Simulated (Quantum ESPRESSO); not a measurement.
FeO (Wuestite): equation of state with LDA

FeO (Wuestite):

```
CELL_PARAMETERS angstrom
0.00000 2.15540 2.15540
2.15540 0.00000 2.15540
2.15540 2.15540 0.00000
ATOMIC_POSITIONS crystal
Fe 0.00000 0.00000 0.00000
O 0.50000 0.50000 0.50000
```

- Program: Quantum ESPRESSO 7.5
- Task: equation of state
- Functional: LDA
- Potentials or basis: PseudoDojo 0.4.1 SR LDA standard
- Cutoff: 1225 eV
- Density cutoff: 4898 eV
- k mesh: 11 × 11 × 11
- Occupations: fermi-dirac, width 0.05 eV
- Spin: collinear spin, ferromagnetic start
- Starting moments: [3.0, 0.0] μB

```
Equilibrium volume : 9.20 Å³/atom (rough: see the caveat)
Bulk modulus       : 231 GPa (rough)
```

Energy against volume, from the lowest point:
| volume (Å³/atom) | energy (meV/atom) |
| --- | --- |
| 9.413 | 0.00 |
| 9.613 | 8.89 |
| 9.813 | 22.69 |
| 10.013 | 40.87 |
| 10.214 | 62.92 |
| 10.414 | 88.40 |
| 10.614 | 116.92 |

All runs of the series together: 9.4 min on 1 thread of Arm Neoverse V1, on a shared host.

Caveat: the minimum lies near or beyond the end of the volumes run.
